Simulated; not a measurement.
## All-electron card of TiCo₂

```yaml
crystal:
  lattice:
    - [0.00000, 3.35200, 3.35200]
    - [3.35200, 0.00000, 3.35200]
    - [3.35200, 3.35200, 0.00000]
  atoms:
    - { symbol: Ti, position: [0.50000, 0.50000, 0.50000] }
    - { symbol: Ti, position: [0.75000, 0.75000, 0.75000] }
    - { symbol: Co, position: [0.12500, 0.12500, 0.12500] }
    - { symbol: Co, position: [0.62500, 0.12500, 0.12500] }
    - { symbol: Co, position: [0.12500, 0.12500, 0.62500] }
    - { symbol: Co, position: [0.12500, 0.62500, 0.12500] }
```

Atom numbers follow the list: Ti1, Ti2, Co3, Co4, Co5, Co6.

Conventional cell: a = 6.704 Å, b = 6.704 Å, c = 6.704 Å, α = 90.00°, β = 90.00°, γ = 90.00°. Around Ti (atom 1) lie 12 Co at 2.78 Å and 4 Ti at 2.90 Å. Co (atom 3) has 6 Co at 2.37 Å as nearest neighbours.

The geometry is COD entry 1525441, unchecked; take it as a test cell. It is an old determination, and later ones may differ.

Other magnetic orders may lie lower; this is the state that the run reached.

Levels of theory: DFT, PBE, all-electron LAPW, scalar-relativistic; DFT, PBE, PAW with the program's default frozen-core files, scalar-relativistic; DFT, PBE, all-electron PAW with datasets made for the crystal, scalar-relativistic.

For LAPW: a Γ-centred 7×7×7 k mesh, Fermi–Dirac smearing of 0.08 eV, basis error target 1 meV/atom, spin-polarised from start moments Co3 2, Co4 2, Co5 2, Co6 2 μB. PAW takes a cutoff of 420 eV at this cell. The crystal-made all-electron datasets (AE datasets) take a cutoff of 340 eV at this cell. The runs share mesh, smearing and spin set-up. Values come from LAPW unless marked.

| Item | Value |
| --- | --- |
| Pressure at this cell | -3.53 GPa |
| Löwdin charges (with 1.08 e of the cell spilling out of the atomic basis, so their sizes and signs hang on that basis) | Ti1 0.18, Co3 0.18 e |
| Density of states at the Fermi level (0.2 eV bin) | 8.90 states/eV per cell |
| Moments in the spheres | Ti1 -0.29, Co3 0.77 μB |
| Moment of the cell | 2.19 μB |
| Volume per atom | 12.55 Å³ |

Task: Predict this quantity. Band gap.

Result: None at this level of theory (metallic, semimetallic, or a small gap that the functional closes).

Task: Bader charges (from the PAW run): what does the calculation give?

Result: Ti1 +1.27, Co3 -0.63 e.

Task: Predict this quantity. Contact hyperfine fields (crystal-made datasets).

Result: Ti1 0.9, Co3 -6.1 T, core polarisation included, positive along the moment of the spin-up electrons.

Run times: 3 timed runs behind this (inputs of 6 atoms) took 33 to 93 s of wall time each, on 2 threads (processor not recorded). The program was a development build.
